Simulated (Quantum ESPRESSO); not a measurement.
The system is ZrS.

```xyz
2
Lattice="0.0000 2.6250 2.6250 2.6250 0.0000 2.6250 2.6250 2.6250 0.0000" Properties=species:S:1:pos:R:3 pbc="T T T"
Zr    0.0000    0.0000    0.0000
S     2.6250    2.6250    2.6250
```

- Program: Quantum ESPRESSO 7.5
- Task: single point
- Functional: PBEsol
- Potentials or basis: GBRV 1.5 PBEsol
- Cutoff: 612 eV
- Density cutoff: 4898 eV
- k mesh: 9 × 9 × 9
- Occupations: fermi-dirac, width 0.05 eV
- Spin: no spin polarisation

On this cell: pressure -6.6 GPa; largest force zero by symmetry; band gap on the k mesh none (metal or under the smearing width).

The same run follows on a disturbed copy (atoms moved at random, drawn with an rms of 0.05 Å):

```xyz
2
Lattice="0.0000 2.6250 2.6250 2.6250 0.0000 2.6250 2.6250 2.6250 0.0000" Properties=species:S:1:pos:R:3 pbc="T T T"
Zr    0.0001   -0.0236    0.0543
S     2.5906    2.6158    2.6113
```

What does the disturbed cell give?

The energy (extrapolated to zero smearing) moves by +6.5 meV/atom; pressure -6.2 GPa; largest force 0.347 eV/Å; band gap on the k mesh none (metal or under the smearing width).

Forces on the atoms (eV/Å):
```
Zr  -0.148  0.061 -0.308
S    0.148 -0.061  0.308
```

Stress tensor (GPa, compression positive):
```
-6.42  0.03 -0.13
 0.03 -6.64  0.05
-0.13  0.05 -5.63
```

Cost: of two timed runs behind this (PBEsol single point; inputs of 2 atoms), the shorter needed 11 s of wall time and the longer 56 s, on 2 MPI ranks of Arm Neoverse V2. Launch command of the longer: `OMP_NUM_THREADS=1 mpirun -n 2 pw.x -nk 2 -in pw.in > pw.out`. The hosts were shared with other jobs, which can slow a run.
